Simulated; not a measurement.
## How much do the gradients of PdS2 depend on the method?

Cell: an entry of the Crystallography Open Database (COD), ions relaxed with PBE at fixed cell.

```yaml
crystal:
  lattice:
    - [5.46000, 0.00000, 0.00000]
    - [0.00000, 5.54100, 0.00000]
    - [0.00000, 0.00000, 7.53100]
  atoms:
    - { symbol: Pd, position: [0.00000, 0.00000, 0.00000] }
    - { symbol: Pd, position: [0.50000, 0.00000, 0.50000] }
    - { symbol: Pd, position: [0.50000, 0.50000, 0.00000] }
    - { symbol: Pd, position: [0.00000, 0.50000, 0.50000] }
    - { symbol: S, position: [0.10424, 0.10999, 0.41569] }
    - { symbol: S, position: [0.39576, 0.89001, 0.91569] }
    - { symbol: S, position: [0.60424, 0.39001, 0.58431] }
    - { symbol: S, position: [0.89576, 0.60999, 0.08431] }
    - { symbol: S, position: [0.89576, 0.89001, 0.58431] }
    - { symbol: S, position: [0.60424, 0.10999, 0.08431] }
    - { symbol: S, position: [0.39576, 0.60999, 0.41569] }
    - { symbol: S, position: [0.10424, 0.39001, 0.91569] }
```

Atom numbers follow the list; atoms alike are taken as one site, whose name carries the number of the first.

First run. Computed with an electronic-structure code: DFT, PBE, plane waves and PAW, scalar-relativistic, 420 eV cutoff, Γ-centred 6×6×5 k-points, Fermi–Dirac smearing 0.05 eV.

| site | atom | V_zz (10²¹ V/m²) | η |
| --- | --- | --- | --- |
| Pd | 1 | -7.64 | 0.21 |
| S | 5 | 17.74 | 0.53 |

Second run. The same atoms and settings, except that the functional is r2SCAN and the cutoff is 500 eV.

Problem. What does the second run give?

Solution. 

| site | atom | V_zz | η | change of V_zz |
| --- | --- | --- | --- | --- |
| Pd | 1 | -7.94 | 0.22 | -0.30 |
| S | 5 | 18.51 | 0.51 | +0.77 |

The largest change of V_zz is on S, from 17.74 to 18.51. In per cent, |V_zz| changes by +4 on Pd, +4 on S (all sites that start above 2). The first run finds no gap above 0.1 eV, the second does.

Without spin–orbit coupling (the program notes it for Pd) the gradients can shift by some per cent, and by up to a factor of two, as the program warns. With these PAW files V_zz is typically within 2 to 3 % of all-electron values, but misses above 10 % occur on Pd.
For the first run: With no gap above 0.1 eV, as in a metal, the gradients can converge slowly in k. Semilocal functionals make gaps too small and can close them, so the real compound need not be a metal.
For the second run: With a gap of 0.22 eV under a smearing of 0.05 eV the band edges are partly filled, so small gradients can hang on the smearing and the k-mesh.

Cost: of two timed runs behind this (inputs of 12 atoms), the shorter took 2.1 min of wall time and the longer 2.5 min, on one thread of Arm Neoverse V2. Launch command: `dft run input.yaml --threads 1 --pin off --max-ram 2560MiB --backend cpu --events-out ev --progress --plain --runs-dir out`. The hosts were shared, and the program was a development build.
